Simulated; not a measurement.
Te: pressure and energy less free atoms against volume per atom

Periodic Kohn-Sham DFT of a crystal at fixed atoms; pressure and stress are positive in compression; the energy is the free energy less that of spherical unpolarised free atoms; site moments are those in the method's own spheres, positive along +z. The results are calculated, by an electronic-structure code.

Cell of the first row (space group C2/m, No. 12):
```
cell vectors (Å)
   4.1477    -2.3228     0.0000
   4.1477     2.3228     0.0000
  -0.1278     0.0000     3.8766
atoms (fractions of the cell vectors)
Te  0.67600  0.67600  0.67500
Te  0.32400  0.32400  0.32500
Te  0.00000  0.00000  0.00000
```

Settings of every row: method all-electron LAPW; functional PBE; relativity scalar; k mesh 8x8x8; filling fermi-dirac; smearing width 0.05 eV; basis error target 1 meV/atom; nucleus gaussian.

Atom start moment: 0 on all atoms.

Limits: no spin-orbit coupling on heavy atoms.

| row | volume per atom (Å³) | pressure (GPa) | energy less free atoms (eV/atom) |
| --- | --- | --- | --- |
| 1 | 24.898 | 15.942 | -2.7748 |
| 2 | 25.428 | 13.543 | -2.8235 |
| 3 | 25.958 | 11.376 | -2.8646 |
| 4 | 26.223 | 10.372 | -2.8826 |
| 5 | 26.488 | 9.417 | -2.8989 |
| 6 | 26.752 | 8.508 | -2.9138 |
| 7 | 27.017 | ? | ? |
| 8 | 27.547 | 6.041 | -2.9497 |
| 9 | 28.077 | 4.591 | -2.9672 |

Question: what pressure and energy less free atoms should row 7 give?

Worked fit of pressure. Take u = (V_r/V)^(2/3) − 1 with V_r = 26.355 Å³ an atom, which is twice the finite (Eulerian) strain; such expansions in the strain, on which the Birch-Murnaghan equation of state is built, carry the rest volume and the bulk modulus. The shown rows have u = 0.03864, 0.02416, 0.01017, 0.00335, -0.00335, -0.00992, -0.02906, -0.04132. Least squares give pressure = 9.8892 + 142.57 × u + 355.8 × u² + 211 × u³ GPa; a parabola predicts inner rows, each left out in turn, worse (root mean square 0.0035 against 0.0018 GPa). The rows lie off it by 0.000, -0.001, 0.000, 0.001, 0.001, -0.002, 0.000, 0.000. The withheld row has u = -0.0164, so the fit gives 9.8892 + 142.57 × (-0.0164) + 355.8 × (-0.0164)² + 211 × (-0.0164)³ = 7.646 GPa.

The calculation gave 7.644 GPa. The fit lies 0.002 GPa (0.018 % of the column's range) above it; its largest miss of a shown row is 0.002 GPa.

Worked fit of energy less free atoms. Take u = (V_r/V)^(2/3) − 1 with V_r = 26.355 Å³ an atom, which is twice the finite (Eulerian) strain; such expansions in the strain, on which the Birch-Murnaghan equation of state is built, carry the rest volume and the bulk modulus. The shown rows have u = 0.03864, 0.02416, 0.01017, 0.00335, -0.00335, -0.00992, -0.02906, -0.04132. Least squares give energy less free atoms = −2.89095 + 2.4443 × u + 14.507 × u² eV/atom; a straight line predicts inner rows, each left out in turn, worse (root mean square 0.0076 against 6.1e-05 eV/atom). The rows lie off it by 0.0000, -0.0001, 0.0000, 0.0000, 0.0001, 0.0000, 0.0000, 0.0000. The withheld row has u = -0.0164, so the fit gives −2.89095 + 2.4443 × (-0.0164) + 14.507 × (-0.0164)² = -2.9271 eV/atom.

The calculation gave -2.9271 eV/atom. The fit meets it to the printed digit.

Cost: 9 timed runs behind this (inputs of 3 atoms) took 64 s to 2.1 min of wall time each (median 1.9 min), on one thread of Arm Neoverse V1 or Intel Xeon Platinum 8488C (Sapphire Rapids). Launch command: `dft run input.yaml --threads 1 --pin off --max-ram 4096MiB --backend cpu --events-out ev --progress --plain --runs-dir out`. The hosts were shared, and the program was a development build.
